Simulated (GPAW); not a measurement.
# Cu2O (Cuprite) (Pn-3m) in GPAW: further runs

One crystal, Cu2O (Cuprite), is run at these levels: PBE, TPSS; tasks: dielectric tensor, one-shot levels on a semilocal density, elastic constants.

Everything below comes from runs of GPAW 26.7.0. Logs are shortened: lines on timing, memory, paths and dates and some standing lists are left out, and cuts for length are marked. The log counts tension as positive stress, the text compression.

### 1 Starting point

The structure is cubic, space group Pn-3m (No. 224). The conventional cell has a = 4.260 Å, b = 4.260 Å, c = 4.260 Å, α = 90.00°, β = 90.00°, γ = 90.00°. Cu (site symmetry -3m) has 2 O at 1.84 Å as nearest neighbours. O (site symmetry -43m) is surrounded by 4 Cu at 1.84 Å.

### 2 Dielectric tensor, PBE

run.py

```python
import numpy as np
from ase.dft.bandgap import bandgap
from ase.io import write
from ase.spacegroup import crystal
from gpaw import GPAW, PW
from gpaw.response.df import DielectricFunction

# Cu 4b
# O 2a
atoms = crystal(['Cu', 'O'],
                basis=[[0.75, 0.25, 0.75],
                       [0.5, 0.5, 0.5]],
                spacegroup=224, setting=1,  # Pn-3m
                cellpar=[4.26, 4.26, 4.26, 90.0, 90.0, 90.0],
                primitive_cell=True)

calc = GPAW(mode=PW(600),
            xc='PBE',
            kpts={'size': (5, 5, 5), 'gamma': True},
            occupations={'name': 'fermi-dirac', 'width': 0.001},
            nbands=51,
            convergence={'density': 1e-06},
            maxiter=150,
            txt='gpaw.txt')
atoms.calc = calc
energy = atoms.get_potential_energy()
calc.write('gs.gpw')
write('result.traj', atoms)
print(f'Energy: {energy:.6f} eV')
print('Fermi level:', round(calc.get_fermi_level(), 4), 'eV')
print(f'Gap: {bandgap(calc)[0]:.4f} eV, direct: {bandgap(calc, direct=True)[0]:.4f} eV')

for size in [(9, 9, 9), (12, 12, 12)]:
    name = 'x'.join(str(n) for n in size)
    dense = calc.fixed_density(kpts={'size': size, 'gamma': True},
                               nbands=82, convergence={'bands': 76},
                               update_fermi_level=True, txt=f'dense-{name}.txt')
    dense.write(f'{name}.gpw', mode='all')
    df = DielectricFunction(f'{name}.gpw', frequencies=np.array([0.0]), hilbert=False, eta=0.001,
                            ecut=80, nbands=76, intraband=False, txt=f'df-{name}.txt')
    for xc in ['RPA', 'ALDA_X', 'LR0.2']:
        for direction in ['x', 'y', 'z', [0, 1, 1], [1, 0, 1], [1, 1, 0]]:
            e0, e = df.get_macroscopic_dielectric_constant(xc=xc, direction=direction)
            print(f'{name} {xc} {direction}: {e0:.4f} without, {e:.4f} with local fields')
```

Potentials or basis: GPAW PAW data sets (gpaw-data 1.2.1), pw.

On the command line:

```bash
> OMP_NUM_THREADS=1 python run.py
```

gpaw.txt:

```text
__  _  _
 | _ |_)|_||  |
 |__||  | ||/\| - 26.7.0

Input parameters:
  mode=PW(ecut=600.0),
  convergence={'density': 1e-06},
  kpts=MonkhorstPack(size=(5, 5, 5), gamma=True),
  maxiter=150,
  nbands=51,
  occupations=Occupations(name='fermi-dirac', width=0.001),
  xc=XC(name='PBE')

Diagonalizing LCAO Hamiltonian
Converting LCAO to pw mode
    .---------.
   /|         |
  / | Cu      |
 *  |         |
 |  |  O CuCu |
 |  .---------.
 | /Cu       /
 |/         /
 O---------*

Atoms  # Å, Bohr magnetons
|   | symbol |        x |        y |        z |    initial magnetic moments |
|---|--------|----------|----------|----------|-----------------------------|
| 0 |     Cu | 3.195000 | 1.065000 | 3.195000 | ( 0.0000,  0.0000,  0.0000) |
| 1 |     Cu | 1.065000 | 3.195000 | 3.195000 | ( 0.0000,  0.0000,  0.0000) |
| 2 |     Cu | 1.065000 | 1.065000 | 1.065000 | ( 0.0000,  0.0000,  0.0000) |
| 3 |     Cu | 3.195000 | 3.195000 | 1.065000 | ( 0.0000,  0.0000,  0.0000) |
| 4 |      O | 2.130000 | 2.130000 | 2.130000 | ( 0.0000,  0.0000,  0.0000) |
| 5 |      O | 0.000000 | 0.000000 | 0.000000 | ( 0.0000,  0.0000,  0.0000) |

Unit cell  # Å
| periodic |        x |        y |        z |  lengths |    angles |
|----------|----------|----------|----------|----------|-----------|
|      yes | 4.260000 | 0.000000 | 0.000000 | 4.260000 | 90.000000 |
|      yes | 0.000000 | 4.260000 | 0.000000 | 4.260000 | 90.000000 |
|      yes | 0.000000 | 0.000000 | 4.260000 | 4.260000 | 90.000000 |

Number of symmetries: 24
Symmetry operations  # r_c * U_cc + t_c -> r_c
|    | kind |            matrix            |
|----|------|------------------------------|
|  0 |  E   |  1, 0, 0,  0, 1, 0,  0, 0, 1 |
|  1 |  σ   |  1, 0, 0,  0, 0, 1,  0, 1, 0 |
|  2 |  σ   |  1, 0, 0,  0, 0,-1,  0,-1, 0 |
|  3 |  C2  |  1, 0, 0,  0,-1, 0,  0, 0,-1 |
|  4 |  σ   |  0, 1, 0,  1, 0, 0,  0, 0, 1 |
|  5 |  C3  |  0, 1, 0,  0, 0, 1,  1, 0, 0 |
|  6 |  C3  |  0, 1, 0,  0, 0,-1, -1, 0, 0 |
|  7 |  S4  |  0, 1, 0, -1, 0, 0,  0, 0,-1 |
|  8 |  C3  |  0, 0, 1,  1, 0, 0,  0, 1, 0 |
|  9 |  σ   |  0, 0, 1,  0, 1, 0,  1, 0, 0 |
| 10 |  S4  |  0, 0, 1,  0,-1, 0, -1, 0, 0 |
| 11 |  C3  |  0, 0, 1, -1, 0, 0,  0,-1, 0 |
| 12 |  C3  |  0, 0,-1,  1, 0, 0,  0,-1, 0 |
| 13 |  σ   |  0, 0,-1,  0, 1, 0, -1, 0, 0 |
| 14 |  S4  |  0, 0,-1,  0,-1, 0,  1, 0, 0 |
| 15 |  C3  |  0, 0,-1, -1, 0, 0,  0, 1, 0 |
| 16 |  S4  |  0,-1, 0,  1, 0, 0,  0, 0,-1 |
| 17 |  C3  |  0,-1, 0,  0, 0, 1, -1, 0, 0 |
| 18 |  C3  |  0,-1, 0,  0, 0,-1,  1, 0, 0 |
| 19 |  σ   |  0,-1, 0, -1, 0, 0,  0, 0, 1 |
| 20 |  C2  | -1, 0, 0,  0, 1, 0,  0, 0,-1 |
| 21 |  S4  | -1, 0, 0,  0, 0, 1,  0,-1, 0 |
| 22 |  S4  | -1, 0, 0,  0, 0,-1,  0, 1, 0 |
| 23 |  C2  | -1, 0, 0,  0,-1, 0,  0, 0, 1 |

BZ-sampling:
  Number of BZ points: 125
  Number of IBZ points: 10

  Monkhorst-Pack size: [5, 5, 5]
  Monkhorst-Pack shift: [0, 0, 0]

K-points  # in reciprocal-cell coordinates
|   |                                coordinates |     weight |
|---|--------------------------------------------|------------|
| 0 | (  0.00000000,   0.00000000,   0.00000000) | 0.00800000 |
| 1 | (  0.20000000,   0.00000000,   0.00000000) | 0.04800000 |
| 2 | (  0.20000000,   0.20000000,   0.00000000) | 0.09600000 |
| 3 | (  0.20000000,   0.20000000,   0.20000000) | 0.06400000 |
| 4 | (  0.40000000,   0.00000000,   0.00000000) | 0.04800000 |
| 5 | (  0.40000000,   0.20000000,   0.00000000) | 0.19200000 |
| 6 | (  0.40000000,   0.20000000,   0.20000000) | 0.19200000 |
| 7 | (  0.40000000,   0.40000000,   0.00000000) | 0.09600000 |
| 8 | (  0.40000000,   0.40000000,   0.20000000) | 0.19200000 |
| 9 | (  0.40000000,   0.40000000,   0.40000000) | 0.06400000 |

Plane wave coefficients: 2596
Cutoff: 600.0 eV

Spin-components: 1 (collinear spins)
Bands:           51
Projectors:      34
Spin-degeneracy: 2
Datatype:        complex128

Density:
  Valence electrons: 56.0
  Components: 1
  Grid points: [25 25 25]
  Charge: 0.0  # |e|

Potential:
  Grid points: [25 25 25]

species:
  Cu:
    name:    Copper
    Z:       29.0
    valence: 11
    core:    18
    charge:  0.0  # [|e|]
    compensation charges:
      type: gauss
      rc: 0.33  # [Å]
      lmax: 2
    cutoffs:
      filter: 2.06  # [Å]
      core: 2.43  # [Å]
    projectors
    | kind |    occ | energy [eV] | rcut [Å] |
    |------|--------|-------------|----------|
    |   4s |  1.000 |      -4.609 |    1.164 |
    |   4p |  0.000 |      -0.698 |    1.164 |
    |   3d | 10.000 |      -5.039 |    1.058 |
    |    s |        |      22.603 |    1.164 |
    |    p |        |      26.513 |    1.164 |
    |    d |        |      22.172 |    1.058 |

    Using partial waves for Cu as LCAO basis

  O:
    name:    Oxygen
    Z:       8.0
    valence: 6
    core:    2
    charge:  0.0  # [|e|]
    compensation charges:
      type: gauss
      rc: 0.21  # [Å]
      lmax: 2
    cutoffs:
      filter: 1.17  # [Å]
      core: 0.83  # [Å]
    projectors
    | kind |    occ | energy [eV] | rcut [Å] |
    |------|--------|-------------|----------|
    |   2s |  2.000 |     -23.961 |    0.688 |
    |   2p |  4.000 |      -9.029 |    0.598 |
    |    s |        |       3.251 |    0.688 |
    |    p |        |      18.182 |    0.598 |
    |    d |        |       0.000 |    0.619 |

    Using partial waves for O as LCAO basis

Reference energy: -184167.511967  # eV

eigensolver:
  PPCG
  Converge bands: occupied
  niter=2

density mixing:
  MSR1-Mixer
  Pratt-step length: 0.05
  Maximum mixing coefficient: 0.75
  Old densities: 10
  SVD Regularization: 0.005
  Good broyden scale: 1.0
  Trust region scale: 1.0
  Backstep threshold: 4.0
  History deletion threshold: 6.0
  Fourier metric: weight=20.0, sigma=0.015

occupation numbers:
  Fermi-Dirac:
    width: 0.0010  # eV

poisson solver:
  ecut: 4800.0  # eV

xc functional:
  name: PBE with 2 nearest neighbor stencil

convergence criteria:
- Maximum integral of absolute [dens]ity change: 1e-06 electrons / valence electron
- Maximum [total energy] change in last 3 cyles: 0.0005 eV / valence electron
- Maximum integral of absolute [eigenst]ate change: 4e-08 eV^2 / valence electron
maximum number of iterations: 150

SCF iterations
|iter     | |      energy | eigst |  dens |
|---------|-|-------------|-------|-------|
|iter:   1| |  -33.023016 | +0.24 |       |
|iter:   2| |  -30.675451 | -1.58 | -0.97 |
|iter:   3| |  -27.213560 | -1.19 | -1.08 |
|iter:   4| |  -27.147165 | -2.95 | -1.71 |
|iter:   5| |  -27.115543 | -3.54 | -1.88 |
|iter:   6| |  -27.112790 | -4.26 | -2.38 |
|iter:   7| |  -27.112792c| -5.58 | -3.10 |
|iter:   8| |  -27.112796c| -5.57 | -3.58 |
|iter:   9| |  -27.112787c| -6.50 | -3.91 |
|iter:  10| |  -27.112786c| -8.46c| -4.52 |
|iter:  11| |  -27.112786c| -8.46c| -4.69 |
|iter:  12| |  -27.112786c| -9.74c| -5.80 |
|iter:  13| |  -27.112786c| -9.98c| -6.13c|

Converged in 13 steps
Energy contributions relative to reference atoms: (reference = -184167.511967)

Energy contributions:
  Kinetic:          -6.131101
  Coulomb:          -3.009266
  Zero:              0.470575
  External:          0.000000
  Xc:              -18.442995
  Entropy:          -0.000000
  Spinorbit:         0.000000
  ----------------------------
  Free energy:     -27.112786
  Extrapolated:    -27.112786

dipole moment: (-11.952787, -11.952787, -11.952787)  # |e|*Ang

Fermi level: 5.641
Eigenvalues  # (at kpt = [0.000, 0.000, 0.000])
| band index |      eig [eV] | occ [0-2] |
|------------|---------------|-----------|
|          0 |       -14.784 |     2.000 |
|        ... |               |           |
|         20 |         3.586 |     2.000 |
|         21 |         3.586 |     2.000 |
|         22 |         3.779 |     2.000 |
|         23 |         3.779 |     2.000 |
|         24 |         3.779 |     2.000 |
|         25 |         5.355 |     2.000 |
[... 8 lines left out ...]
|         34 |        14.668 |     0.000 |
|         35 |        14.668 |     0.000 |
|        ... |               |           |
|         50 |        28.660 |     0.000 |

Gap: 0.544 eV
Transition (v -> c):
  (s=0, k=0, n=27, [0.00, 0.00, 0.00]) -> (s=0, k=0, n=28, [0.00, 0.00, 0.00])
No difference between direct/indirect transitions
# Writing to gs.gpw (mode='')
```

Run time: 13 min. Hardware: 1 thread of Arm Neoverse V2, shared host; peak memory 1.6 GiB.

Results:

```
Free energy                             : -27.1128 eV
Band gap on the k mesh                  : 0.54 eV, direct
Electronic dielectric tensor (diagonal) : 8.74
```

Electronic dielectric tensor:
```
8.74 0.00 0.00
0.00 8.74 0.00
0.00 0.00 8.74
```

Caveat: the gap is small at this level, which inflates the dielectric constant; the long-wavelength limit can be off by several per cent where d states take part.

[end of part 1 of 2]
